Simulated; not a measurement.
Input and command of a calculation (plane waves; scalar-relativistic PAW potentials unless the input names others):

```yaml
crystal:
  lattice:
    - [2.8984102022, 0.0, 0.0]
    - [-1.4492051011, 2.5100968657, 0.0]
    - [0.0, 0.0, 2.8277797164]
  atoms:
    - { symbol: W, position: [0.0, 0.0, 0.0] }
    - { symbol: C, position: [0.6666666667, 0.3333333333, 0.5] }
basis:
  ecutwfc: 420
kpoints:
  mp_grid: { grid: [18, 18, 14] }
hamiltonian:
  xc: pbesol
scf:
  occupations: { method: gaussian, width: 0.1 }
  conv_thr: 400
  max_iter: 80
output:
  forces: true
  eigenvalues: true
  stress: true
```

```bash
dft run input.yaml --threads 1 --pin off --max-ram 4096MiB --backend cpu --events-out ev --progress --plain --runs-dir out
```

Question: Will this input run?

Answer: The program refuses it, because of a keyword of another program (scf.conv_thr: not typed → 400). Without that key it is accepted.

Abridged log:
```
Error: YAML parse error: error: line 17 column 3: unknown field `conv_thr`, expected one of max_iter, algorithm, n_extra_bands, self_checks, convergence, lower_state_search, omitted_lower_state_checks, lower_solution_reach, mixing, occupations, eigensolver, initial_density, exx
  --> <input>:17:3
   |
15 | scf:
16 |   occupations: { method: gaussian, width: 0.1 }
17 |   conv_thr: 400
   |   ^ unknown field `conv_thr`, expected one of max_iter, algorithm, n_extra_bands, self_checks, convergence, lower_state_search, omitted_lower_state_checks, lower_solution_reach, mixing, occupations, eigensolver, initial_density, exx
18 |   max_iter: 80
19 | output:
   |
```